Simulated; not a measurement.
# CaGe2 (R-3m): equation of state with a fit from a Python script

Where is the equilibrium volume of CaGe2 (R-3m), and how stiff is it? A script is to give an equation of state with a fit; the system is CaGe2 (R-3m).

All numbers are computed with an electronic-structure code through its Python package. Level of theory: DFT LDA, plane waves, PAW.

### Step 1. The system

The structure is trigonal, space group R-3m (No. 166). Conventional cell: a = 3.975 Å, b = 3.975 Å, c = 15.743 Å, α = 90.00°, β = 90.00°, γ = 120.00°. Ca (site symmetry -3m) has 8 Ge at 3.09 to 3.17 Å in its first shell of neighbours. Ge (site symmetry 3m) has 3 Ge at 2.54 Å and 4 Ca at 3.09 to 3.17 Å in its first shell of neighbours.

No structure file is read: the coordinates are typed or built in the script.

### Step 2. Script

Input file cage2_eos.py:

```python
import dft as az
from ase.eos import EquationOfState
from ase.units import GPa
import numpy as np

VECTORS = np.array([
    [1.98768628, 1.14759121, 5.24761059],
    [-1.98768628, 1.14759121, 5.24761059],
    [0.0, -2.29518241, 5.24761059],
])
SITES = [
    ("Ca", [0.0, 0.0, 0.0]),
    ("Ge", [0.798524, 0.798524, 0.798524]),
    ("Ge", [0.201476, 0.201476, 0.201476]),
]


def on_lattice(cell):
    crystal = az.Crystal(lattice=az.Lattice.of(cell))
    for symbol, position in SITES:
        crystal = crystal.atom(symbol, position)
    return crystal

volumes, energies, pressures = [], [], []
for scale in np.linspace(0.92, 1.08, 7):
    cell = VECTORS * scale ** (1 / 3)
    setup = (
        on_lattice(cell).calculation()
        .functional("lda")
        .pseudopotentials("paw")
        .occupations("fermi_dirac")
        .basis(500)
        .kpoints(9, 9, 9)
        .stress()
    )
    data = setup.run().report
    volumes.append(abs(np.linalg.det(cell)) / len(SITES))
    energies.append(data["free_energy_ev"] / len(SITES))
    pressures.append(np.trace(data["stress_gpa"]) / 3)
    print(f"V = {volumes[-1]:8.4f} A^3/atom  F = {energies[-1]:.5f} eV/atom  P = {pressures[-1]:8.3f} GPa")

eos = EquationOfState(volumes, energies, eos="murnaghan")
v0, e0, bulk = eos.fit()
print(f"V0 = {v0:.4f} A^3/atom, E0 = {e0:.5f} eV/atom, B = {bulk / GPa:.1f} GPa")
eos.plot("eos.png")
```

### Step 3. The input behind the calls

The package turns the script's settings into the engine's input (first run):

```yaml
crystal:
  lattice:
    - [1.9332014659565242, 1.1161343879129768, 5.103767424181738]
    - [-1.9332014659565242, 1.1161343879129768, 5.103767424181738]
    - [0.0, -2.232268766100065, 5.103767424181738]
  atoms:
    - { symbol: Ca, position: [0.0, 0.0, 0.0] }
    - { symbol: Ge, position: [0.798524, 0.798524, 0.798524] }
    - { symbol: Ge, position: [0.201476, 0.201476, 0.201476] }
basis:
  ecutwfc: 500.0
kpoints:
  mp_grid:
    grid: [9, 9, 9]
hamiltonian:
  xc: lda
  pseudopotentials:
    kind: paw
scf:
  occupations:
    method: fermi_dirac
output:
  stress: true
```

### Step 4. Running it

On the command line:

```console
python cage2_eos.py
```

Log:

```text
V =  22.0249 A^3/atom  F = -3401.90543 eV/atom  P =    1.808 GPa
V =  22.6633 A^3/atom  F = -3401.90873 eV/atom  P =   -0.100 GPa
V =  23.3017 A^3/atom  F = -3401.90499 eV/atom  P =   -1.734 GPa
V =  23.9401 A^3/atom  F = -3401.89522 eV/atom  P =   -3.131 GPa
V =  24.5785 A^3/atom  F = -3401.88031 eV/atom  P =   -4.320 GPa
V =  25.2169 A^3/atom  F = -3401.86103 eV/atom  P =   -5.334 GPa
V =  25.8553 A^3/atom  F = -3401.83800 eV/atom  P =   -6.204 GPa
V0 = 22.6260 A^3/atom, E0 = -3401.90876 eV/atom, B = 63.5 GPa
```

Wall time 68 s (1 thread of Arm Neoverse V2, shared host); peak memory 0.5 GiB.

### Step 5. Inputs of later runs

The engine's inputs for some of the other runs:

Run 3, against run 1:

```diff
@@ -3,3 +3,3 @@
-    - [1.9332014659565242, 1.1161343879129768, 5.103767424181738]
-    - [-1.9332014659565242, 1.1161343879129768, 5.103767424181738]
-    - [0.0, -2.232268766100065, 5.103767424181738]
+    - [1.9698585368735235, 1.1372983576963245, 5.200544282520986]
+    - [-1.9698585368735235, 1.1372983576963245, 5.200544282520986]
+    - [0.0, -2.2745967054823395, 5.200544282520986]
```

Run 5, against run 1:

```diff
@@ -3,3 +3,3 @@
-    - [1.9332014659565242, 1.1161343879129768, 5.103767424181738]
-    - [-1.9332014659565242, 1.1161343879129768, 5.103767424181738]
-    - [0.0, -2.232268766100065, 5.103767424181738]
+    - [2.0051998368551427, 1.1577026667751593, 5.293847426942706]
+    - [-2.0051998368551427, 1.1577026667751593, 5.293847426942706]
+    - [0.0, -2.315405323462208, 5.293847426942706]
```

Run 6, against run 1:

```diff
@@ -3,3 +3,3 @@
-    - [1.9332014659565242, 1.1161343879129768, 5.103767424181738]
-    - [-1.9332014659565242, 1.1161343879129768, 5.103767424181738]
-    - [0.0, -2.232268766100065, 5.103767424181738]
+    - [2.0224126945375125, 1.1676405148017948, 5.339290400095474]
+    - [-2.0224126945375125, 1.1676405148017948, 5.339290400095474]
+    - [0.0, -2.3352810194288813, 5.339290400095474]
```

### Step 6. The runs side by side

From the records of these 7 runs:

```
run  volume (Å³/atom)  energy from run 2 (meV/atom)  pressure (GPa)  SCF cycles  CPU time (s)
  1            22.025                          3.30            1.81           7           8.2
  2            22.663                          0.00           -0.10           7           8.9
  3            23.302                          3.74           -1.73           7             9
  4            23.940                         13.51           -3.13           8           9.6
  5            24.579                         28.42           -4.32           8           9.6
  6            25.217                         47.70           -5.33           8           9.8
  7            25.855                         70.73           -6.20           8            11
```

Energies are free energies F = E - TS of the smeared occupations. 

### Step 7. Summary of results

```
                      quantity           value
                 runs compared               7
               range of energy  70.73 meV/atom
lowest point, volume (Å³/atom)          22.663
      equilibrium volume (fit)   22.63 Å³/atom
            bulk modulus (fit)          63 GPa
```

**Reading.** A third-order Birch-Murnaghan fit through the 7 points (the script's own form differs a little) has its minimum at 22.63 Å³ an atom, 5.5 % below the typed cell, with a bulk modulus of 63 GPa and dB/dP = 4.6. From that minimum the energy rises by 3.3 meV an atom on the compressed side and 70.7 meV on the expanded side. The window is off centre, so dB/dP is rough. Shape and fractional positions are held along the curve, so the bulk modulus is an upper value where they are free to relax. The mesh is modest for a metal, so energies can be off by several to tens of meV an atom and pressures by half a GPa or more; differences at equal mesh fare better. Pressure is positive in compression. The structure comes from a database of computed cells and needn't be a stable or known phase.
